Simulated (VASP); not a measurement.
# CsBr (Fm-3m) in VASP: settings compared

One crystal, CsBr, is run at these levels: PBE0, PBE; tasks: single point.

All numbers are computed with VASP 6.6.1; they aren't measurements. Logs are shortened: lines on timing, memory, paths and dates and some standing lists are left out, and cuts for length are marked.

## Step 1: The structure

Symmetry: Fm-3m, No. 225, cubic system. Conventional cell: a = 7.322 Å, b = 7.322 Å, c = 7.322 Å, α = 90.00°, β = 90.00°, γ = 90.00°. Around Cs (site symmetry m-3m) lie 6 Br at 3.66 Å. Br (site symmetry m-3m) has 6 Cs at 3.66 Å as nearest neighbours.

The cell comes from a database or a generator and needn't be the stable form of this composition.

## Step 2: Single point, PBE0

POSCAR

```
CsBr
1.0
    0.0000000000      3.6610350593      3.6610350593
    3.6610350593      0.0000000000      3.6610350593
    3.6610350593      3.6610350593      0.0000000000
Cs Br
1 1
Direct
    0.0000000000      0.0000000000      0.0000000000
    0.5000000000      0.5000000000      0.5000000000
```

INCAR.step1

```
  ALGO = Normal
  EDIFF = 1E-5
  ENCUT = 520
  GGA = PE
  ISIF = 2
  ISMEAR = -1
  LASPH = T
  LCHARG = F
  LREAL = F
  LWAVE = T
  NBANDS = 15
  NELM = 100
  PREC = Accurate
  SIGMA = 0.05
```

INCAR.step2

```
  AEXX = 0.25
  ALGO = Normal
  EDIFF = 1E-6
  ENCUT = 520
  GGA = PE
  HFRCUT = -1
  ISIF = 2
  ISMEAR = -1
  ISTART = 1
  LASPH = T
  LCHARG = F
  LHFCALC = T
  LREAL = F
  LWAVE = F
  NBANDS = 15
  NELM = 100
  PREC = Accurate
  PRECFOCK = Normal
  SIGMA = 0.05
```

KPOINTS

```
k-points
0
Gamma
  3 3 3
```

Potentials or basis: VASP PAW PBE potentials, release 64 (Cs_sv, Br).

Run with:

```
> cat potpaw_PBE.64/Cs_sv/POTCAR potpaw_PBE.64/Br/POTCAR > POTCAR
> cp INCAR.step1 INCAR
> mpirun -np 1 vasp_std > vasp.out
> cp INCAR.step2 INCAR
> mpirun -np 1 vasp_std > vasp.out
```

OUTCAR:

```text
AEXX = 0.25
   EDIFF = 1E-6
   ENCUT = 520
   GGA = PE
   ISIF = 2
   ISMEAR = -1
   ISTART = 1
   LASPH = T
   LHFCALC = T
   LREAL = F
   NELM = 100
   PREC = Accurate
   PRECFOCK = Normal

 ion  position               nearest neighbor table
   1  0.000  0.000  0.000-
   2  0.500  0.500  0.500-

  LATTYP: Found a face centered cubic cell.
 ALAT       =     7.3220701186

  Lattice vectors:

 A1 = (   0.0000000000,   3.6610350593,   3.6610350593)
 A2 = (   3.6610350593,   0.0000000000,   3.6610350593)
 A3 = (   3.6610350593,   3.6610350593,   0.0000000000)

Analysis of symmetry for initial positions (statically):
=====================================================================
 Subroutine PRICEL returns:
 Original cell was already a primitive cell.

 Routine SETGRP: Setting up the symmetry group for a
 face centered cubic supercell.

 Subroutine GETGRP returns: Found 48 space group operations
 (whereof 48 operations were pure point group operations)
 out of a pool of 48 trial point group operations.

The static configuration has the point symmetry O_h .

Analysis of symmetry for dynamics (positions and initial velocities):
=====================================================================
 Subroutine PRICEL returns:
 Original cell was already a primitive cell.

 Routine SETGRP: Setting up the symmetry group for a
 face centered cubic supercell.

 Subroutine GETGRP returns: Found 48 space group operations
 (whereof 48 operations were pure point group operations)
 out of a pool of 48 trial point group operations.

The dynamic configuration has the point symmetry O_h .

 Subroutine INISYM returns: Found 48 space group operations
 (whereof 48 operations are pure point group operations),
 and found     1 'primitive' translations

----------------------------------------------------------------------------------------

                                     Primitive cell

  volume of cell :      98.1390

  direct lattice vectors                    reciprocal lattice vectors
     0.000000000  3.661035059  3.661035059    -0.136573398  0.136573398  0.136573398
     3.661035059  0.000000000  3.661035059     0.136573398 -0.136573398  0.136573398
     3.661035059  3.661035059  0.000000000     0.136573398  0.136573398 -0.136573398

  length of vectors
     5.177485433  5.177485433  5.177485433     0.236552065  0.236552065  0.236552065

  position of ions in fractional coordinates (direct lattice)
     0.000000000  0.000000000  0.000000000
     0.500000000  0.500000000  0.500000000

  ion indices of the primitive-cell ions
   primitive index   ion index
                 1           1
                 2           2

----------------------------------------------------------------------------------------

 KPOINTS: k-points

Automatic generation of k-mesh.
 Grid dimensions read from file:
 generate k-points for:    3    3    3

 Generating k-lattice:

  Cartesian coordinates                     Fractional coordinates (reciprocal lattice)
    -0.045524466  0.045524466  0.045524466     0.333333333  0.000000000  0.000000000
     0.045524466 -0.045524466  0.045524466     0.000000000  0.333333333  0.000000000
     0.045524466  0.045524466 -0.045524466     0.000000000  0.000000000  0.333333333

  Length of vectors
     0.078850688  0.078850688  0.078850688

  Shift w.r.t. Gamma in fractional coordinates (k-lattice)
     0.000000000  0.000000000  0.000000000

 Subroutine IBZKPT returns following result:
 ===========================================

 Found      4 irreducible k-points:

 Following reciprocal coordinates:
            Coordinates               Weight
  0.000000  0.000000  0.000000      1.000000
  0.333333  0.000000  0.000000      8.000000
  0.333333  0.333333  0.000000      6.000000
 -0.333333  0.333333  0.000000     12.000000
   k-points           NKPTS =      4   k-points in BZ     NKDIM =     27   number of bands    NBANDS=     15
   number of dos      NEDOS =    301   number of ions     NIONS =      2
   total plane-waves  NPLWV =  64000
   dimension x,y,z NGX =    40 NGY =   40 NGZ =   40
   dimension x,y,z NGXF=    80 NGYF=   80 NGZF=   80
   ions per type =               1   1
   NGX,Y,Z   is equivalent  to a cutoff of  12.84, 12.84, 12.84 a.u.
   NGXF,Y,Z  is equivalent  to a cutoff of  25.69, 25.69, 25.69 a.u.
 SYSTEM =  unknown system
   PREC   = accura    normal or accurate (medium, high low for compatibility)
   ISTART =      1    job   : 0-new  1-cont  2-samecut
   ICHARG =      0    charge: 1-file 2-atom 10-const
   ISPIN  =      1    spin polarized calculation?
   LNONCOLLINEAR =      F non collinear calculations
   LSORBIT =      F    spin-orbit coupling
   LASPH  =      T    aspherical Exc in radial PAW
   ENCUT  =  520.0 eV  38.22 Ry    6.18 a.u.   9.63  9.63  9.63*2*pi/ulx,y,z
   NELM   =    100;   NELMIN=  2; NELMDL=  0     # of ELM steps
   EDIFF  = 0.1E-05   stopping-criterion for ELM
   LREAL  =      F    real-space projection
   EDIFFG = 0.1E-04   stopping-criterion for IOM
   NSW    =      0    number of steps for IOM
   IBRION =     -1    ionic relax: 0-MD 1-quasi-New 2-CG
   NFREE  =      0    steps in history (QN), initial steepest desc. (CG)
   ISIF   =      2    stress and relaxation
   ISYM   =      3    0-nonsym 1-usesym 2-fastsym
   POTIM  = 0.5000    time-step for ionic-motion
   TEBEG  =    0.0;   TEEND  =   0.0 temperature during run
   PSTRESS=    0.0 pullay stress
   NELECT =      16.0000    total number of electrons
   NUPDOWN=      -1.0000    fix difference up-down
   EMIN   =  10.00;   EMAX   =-10.00  energy-range for DOS
   EFERMI =   0.00;   METHOD = LEGACY
   ISMEAR =    -1;   SIGMA  =   0.05  broadening in eV -4-tet -1-fermi 0-gaus
   EFERMI_NEDOS =   21; number of points for ismear=-14 and -15
   IALGO  =     38    algorithm
   IMIX   =      1    mixing-type and parameters
     AMIX     =   0.40;   BMIX     =  1.00
     AMIX_MAG =   1.60;   BMIX_MAG =  1.00
  volume/ion in A,a.u.               =      49.07       331.14
  Fermi-wavevector in a.u.,A,eV,Ry     =   0.894336  1.690051 10.882453  0.799838
  Thomas-Fermi vector in A             =   2.016529
   LORBIT       =      0    0 simple, 1 ext, 2 COOP (PROOUT), +10 PAW based schemes
   GGA     = PE    functional components
   LHFCALC =     T    Hartree Fock is set to
   PRECFOCK=normal    Normal, Fast or Accurate (Low or Medium for compatibility)
   ENCUT4O =  -1.0   cutoff for four orbital integrals eV
   NKREDX  =     1    reduce k-point grid by
   NKREDY  =     1    reduce k-point grid by
   NKREDZ  =     1    reduce k-point grid by
   AEXX    =    0.2500 exact exchange contribution
   HFSCREEN=    0.0000 screening length (either q_TF or 0.3 A-1)
   HFSCREENC=   0.0000 screening length for correlation (either q_TF or 0.3 A-1)
   ENCUTFOCK=  -1.0 apply spherical cutoff to Coloumb kernel
   IVDW    =     0    specifies the selected vdW correction
   LEPSILON=     F    determine dielectric tensor
   LRPA    =     F    only Hartree local field effects (RPA)
 non-spin polarized calculation
  energy-cutoff  :      520.00
  volume of cell :       98.14
 maximum number of plane-waves:      2685
 NGX is ok and might be reduce to    40
  NGX = 30; NGY = 30; NGZ = 30

 number of electron      15.9999997 magnetization

 Free energy of the ion-electron system (eV)
  ---------------------------------------------------
  ext. energy  EPLUGINS =         0.00000000
  ---------------------------------------------------
  free energy    TOTEN  =        -7.56973275 eV

  energy without entropy =       -7.56973275  energy(sigma->0) =       -7.56973275

 E-fermi :  -1.6730     XC(G=0):  -5.5071

 val. band max:       -2.8488815633   @ k =   0.0000   0.0000   0.0000
 cond. band min:       3.3232991536   @ k =   0.0000   0.0000   0.0000
 fundamental gap:      6.1721807169
 Fermi energy:        -1.6730441381

 k-point     1 :       0.0000    0.0000    0.0000
  band No.  band energies     occupation
      1     -23.5492      2.00000
      2     -15.9210      2.00000
      3      -9.2910      2.00000
      4      -9.2910      2.00000
      5      -9.2910      2.00000
      6      -2.8489      2.00000
      7      -2.8489      2.00000
      8      -2.8489      2.00000
      9       3.3233      0.00000
     10       5.5762      0.00000
     11       5.5762      0.00000
     12       5.5762      0.00000
     13       6.4008      0.00000
     14       6.4008      0.00000
     15       8.9777      0.00000

 k-point     2 :       0.3333    0.0000    0.0000
  band No.  band energies     occupation
      1     -23.5310      2.00000
      2     -15.9487      2.00000
      3      -9.3279      2.00000
      4      -9.2947      2.00000
      5      -9.2947      2.00000
      6      -3.4179      2.00000
      7      -3.1302      2.00000
      8      -3.1302      2.00000
      9       5.1716      0.00000
     10       5.5716      0.00000
     11       6.6947      0.00000
     12       6.6947      0.00000
     13       7.8545      0.00000
     14       7.8545      0.00000
     15      10.0888      0.00000

 k-point     3 :       0.3333    0.3333    0.0000
  band No.  band energies     occupation
      1     -23.5278      2.00000
      2     -15.9284      2.00000
      3      -9.4404      2.00000
      4      -9.3840      2.00000
      5      -9.3840      2.00000
      6      -3.2422      2.00000
      7      -2.8843      2.00000
      8      -2.8843      2.00000
      9       4.3515      0.00000
     10       5.0494      0.00000
     11       7.0760      0.00000
     12       7.7729      0.00000
     13       7.7729      0.00000
     14       8.1185      0.00000
     15       9.3637      0.00000

 k-point     4 :      -0.3333    0.3333    0.0000
  band No.  band energies     occupation
      1     -23.5217      2.00000
      2     -15.9371      2.00000
      3      -9.5128      2.00000
      4      -9.3675      2.00000
      5      -9.3436      2.00000
      6      -3.3009      2.00000
      7      -3.1220      2.00000
      8      -2.9612      2.00000
      9       5.2158      0.00000
     10       6.1028      0.00000
     11       6.7687      0.00000
     12       7.6163      0.00000
     13       7.6886      0.00000
     14       8.5978      0.00000
     15       9.9494      0.00000

------------------------ aborting loop because EDIFF is reached ----------------------------------------

  FORCE on cell =-STRESS in cart. coord.  units (eV):
  Direction    XX          YY          ZZ          XY          YZ          ZX
  --------------------------------------------------------------------------------------
  -------------------------------------------------------------------------------------
  Total        0.0706884      0.0706884      0.0706884     -0.0000000      0.0000000      0.0000000
  in kB        1.1540303      1.1540303      1.1540303     -0.0000000      0.0000000      0.0000000
  external PRESSURE =       1.1540303 kB  Pullay stress =       0.0000000 kB

 VOLUME and BASIS-vectors are now :
 -----------------------------------------------------------------------------
  energy-cutoff  :      520.00
  volume of cell :       98.14
      direct lattice vectors                 reciprocal lattice vectors
     0.000000000  3.661035059  3.661035059    -0.136573398  0.136573398  0.136573398
     3.661035059  0.000000000  3.661035059     0.136573398 -0.136573398  0.136573398
     3.661035059  3.661035059  0.000000000     0.136573398  0.136573398 -0.136573398

 POSITION                                       TOTAL-FORCE (eV/Angst)
 -----------------------------------------------------------------------------------
      0.00000      0.00000      0.00000         0.000000     -0.000000     -0.000000
      3.66104      3.66104      3.66104         0.000000      0.000000      0.000000
 -----------------------------------------------------------------------------------
    total drift:                                0.000000      0.000000     -0.000000

  FREE ENERGIE OF THE ION-ELECTRON SYSTEM (eV)
  ---------------------------------------------------
  free  energy   TOTEN  =        -7.5697327458 eV

  energy  without entropy=       -7.5697327457  energy(sigma->0) =       -7.56973275
```

Run time: 82 s. Hardware: 1 thread of AMD EPYC 9R45 (Zen 5), shared host; peak memory 0.21 GiB.

Results:

```
Free energy            : -7.5697 eV
Pressure               : 0.1 GPa
Band gap on the k mesh : 6.17 eV, direct
```

Levels at points of the mesh, in eV from the valence-band top:
```
           k point  band 5  band 6  band 7  band 8  band 9  band 10  band 11  band 12
(0.00, 0.00, 0.00)   -6.44    0.00    0.00    0.00    6.17     8.43     8.43     8.43
```

Caveat: the k mesh is coarse (spacing up to 0.50 Å⁻¹), so the values aren't converged, least of all with exact exchange; the PAW data sets were made with another functional, which shifts forces and pressure a little; spin-orbit coupling is left out, which moves the levels of the heavy elements.

## Step 3: Single point, PBE

INCAR

```
ALGO = Fast ; EDIFF = 1E-6
ENCUT = 520 ; GGA = PE
ISIF = 2 ; ISMEAR = 0
LASPH = True ; LCHARG = False
LREAL = False ; LWAVE = False
NBANDS = 15 ; NELM = 100
PREC = Accurate ; SIGMA = 0.025
```

KPOINTS

```
k-points
0
Gamma
  5 5 5
```

POSCAR is that of step 2.

Potentials or basis: VASP PAW PBE potentials, release 64 (Cs_sv, Br).

Run with:

```
> cat potpaw_PBE.64/Cs_sv/POTCAR potpaw_PBE.64/Br/POTCAR > POTCAR
> mpirun -np 1 vasp_std > vasp.out
```

Run time: 13 s. Hardware: 1 thread of AMD EPYC 9R45 (Zen 5), shared host; peak memory 0.2 GiB.

Results (log left out):

```
Free energy            : -6.1018 eV
Pressure               : 0.3 GPa
Band gap on the k mesh : 4.33 eV, direct
```

Levels at points of the mesh, in eV from the valence-band top:
| k point | band 6 | band 7 | band 8 | band 9 | band 10 | band 11 |
| --- | --- | --- | --- | --- | --- | --- |
| (0.00, 0.00, 0.00) | 0.00 | 0.00 | 0.00 | 4.33 | 6.46 | 6.46 |

Caveat: spin-orbit coupling is left out, which moves the levels of the heavy elements. PBE gaps usually lie below the measured ones, often by a third to a half.
